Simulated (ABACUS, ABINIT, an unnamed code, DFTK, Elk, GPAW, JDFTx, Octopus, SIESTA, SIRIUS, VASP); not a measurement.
# NaCl: programs and potentials compared

```
Cl Na
1.0
     0.00000    2.79406    2.79406
     2.79406    0.00000    2.79406
     2.79406    2.79406    0.00000
Cl Na
1 1
Cartesian
  2.7941 2.7941 2.7941
  0.0000 0.0000 0.0000
```

The cell is a database's computed one, not the measured one.

Alike in all runs: task single point; functional PBEsol; k mesh 8 × 8 × 8; occupations fermi-dirac, width 0.05 eV; no spin polarisation; no spin-orbit coupling. Pressure is positive in compression and, in plane waves, holds the error of the finite cutoff.

| program and potentials | plane-wave cutoff (eV) | notes | band gap (eV) | pressure (GPa) |
| --- | --- | --- | --- | --- |
| Elk, all-electron APW+lo, large basis | - | - | 5.04 | - |
| ABINIT, PseudoDojo NC SR PBEsol v0.4.1 standard | 1197 | 8 valence electrons an atom on average | 5.04 | 0.22 |
| ABACUS, PseudoDojo NC SR 0.4.1 PBEsol standard, plane waves | 1211 | 8 valence electrons an atom on average | 5.04 | 0.23 |
| SIESTA, files PseudoDojo sr-pbesol-0.4.1-standard, DZP (energy shift 0.003 Ry; two zetas on semicore shells) | - | atomic basis; 8 valence electrons an atom on average | 5.14 | 0.36 |
| GPAW, PAW data sets generated for this functional | 800 | 7 valence electrons an atom on average | 5.04 | 0.24 |
| VASP, PBE PAW files Cl, Na_pv, 520 eV | 520 | potentials made for PBE; 7 valence electrons an atom on average | 5.04 | 0.22 |
| unnamed code, all-electron LAPW, scalar-relativistic | - | - | 5.04 | 0.20 |
| SIRIUS, PseudoDojo 0.4.1 PBEsol standard (scalar relativistic) | 1202 | 8 valence electrons an atom on average | 5.04 | 0.22 |
| Octopus, pseudodojo_pbesol (PseudoDojo 0.4, PBEsol) | - | 8 valence electrons an atom on average | 5.04 | - |
| JDFTx, PseudoDojo-SR-PBEsol-0.4.1-standard with smoothed tails | 1197 | 8 valence electrons an atom on average | 5.04 | 0.22 |
| DFTK, PseudoDojo SR PBEsol 0.4.1 standard (PBEsol) | 1197 | 8 valence electrons an atom on average | 5.04 | 0.22 |
| SIRIUS, all-electron FP-LAPW, apw+lo standard | - | - | 5.04 | - |

The band gap spans 5.04 (VASP, PBE PAW files Cl, Na_pv, 520 eV) to 5.14 eV (SIESTA, files PseudoDojo sr-pbesol-0.4.1-standard, DZP (energy shift 0.003 Ry; two zetas on semicore shells)), with all-electron results at 5.04. The pressure spans 0.20 (unnamed code, all-electron LAPW, scalar-relativistic) to 0.36 GPa (SIESTA, files PseudoDojo sr-pbesol-0.4.1-standard, DZP (energy shift 0.003 Ry; two zetas on semicore shells)), with all-electron results at 0.20. Rows in atomic bases carry the error of their basis and grid, which can be large.

Differences between rows come from potentials, basis sets and numerical settings, since the functional is the same but for its coding. Runs on potential files found faulty are left out.

Run times (inputs of 2 atoms): PBEsol single point in the unnamed code, 5.5 s on one thread. Each time covers all that its run computed. The hosts were shared with other jobs. The unnamed code was a development build.
